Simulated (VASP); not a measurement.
Crystal: ZrGeTe.

```
Zr Ge Te
1.0
     3.86600    0.00000    0.00000
     0.00000    3.86600    0.00000
     0.00000    0.00000    8.59900
Zr Ge Te
2 2 2
Direct
  0.00000 0.50000 0.24900
  0.50000 0.00000 0.75100
  0.00000 0.00000 0.00000
  0.50000 0.50000 0.00000
  0.00000 0.50000 0.62800
  0.50000 0.00000 0.37200
```

```yaml
Program: VASP 6.6.1
Task: relaxation of cell and atoms
Functional: AM05
Potentials_or_basis: VASP PAW PBE potentials, release 64 (Zr_sv, Ge_d, Te)
Cutoff: 600 eV
k_mesh: 10 × 10 × 6
Occupations: methfessel-paxton, width 0.1 eV
Spin: no spin polarisation
```

At the start: pressure -1.6 GPa; volume 21.42 Å³/atom.

Problem. Where does the relaxation end?

Solution. Over 13 steps the energy falls by 7.7 meV/atom and the volume is 20.99 Å³/atom (-2.0 %); space group P4/nmm (No. 129, to 0.05 Å).

Step by step:
| step | energy change (eV) | largest force (eV/Å) | pressure (GPa) | volume (Å³) |
| --- | --- | --- | --- | --- |
| 1 | 0.0000 | 0.4228 | -1.57 | 128.52 |
| 2 | -0.0251 | 0.3118 | 1.46 | 124.66 |
| 3 | -0.0271 | 0.3352 | 0.82 | 125.46 |
| 4 | -0.0417 | 0.1305 | 0.24 | 126.03 |
| 5 | -0.0434 | 0.1087 | 0.00 | 126.30 |
| 6 | -0.0443 | 0.0340 | -0.07 | 126.31 |
| 7 | -0.0444 | 0.0329 | -0.08 | 126.32 |
| 8 | -0.0448 | 0.0331 | 0.04 | 126.12 |
| 9 | -0.0452 | 0.0304 | 0.25 | 125.78 |
| 10 | -0.0454 | 0.0255 | 0.19 | 125.81 |
| 11 | -0.0459 | 0.0095 | 0.10 | 125.90 |
| 12 | -0.0457 | 0.0335 | -0.14 | 126.06 |
| 13 | -0.0460 | 0.0037 | 0.00 | 125.95 |

Final structure:
```yaml
crystal:
  lattice:
    - [3.83245, 0.00000, 0.00000]
    - [0.00000, 3.83245, 0.00000]
    - [0.00000, 0.00000, 8.57544]
  atoms:
    - { symbol: Zr, position: [0.00000, 0.50000, 0.24789] }
    - { symbol: Zr, position: [0.50000, 0.00000, 0.75211] }
    - { symbol: Ge, position: [0.00000, 0.00000, 0.00000] }
    - { symbol: Ge, position: [0.50000, 0.50000, 0.00000] }
    - { symbol: Te, position: [0.00000, 0.50000, 0.62010] }
    - { symbol: Te, position: [0.50000, 0.00000, 0.37990] }
```

Caveat: the PAW data sets were made with another functional, which shifts forces and pressure a little.

Time and hardware: the AM05 cell relaxation behind this (6 atoms in its input) took 30 min on 2 MPI ranks of Intel Xeon Platinum 8488C (Sapphire Rapids). Launch command: `mpirun -np 2 vasp_std > vasp.out`. The host was shared with other jobs, which can slow a run.
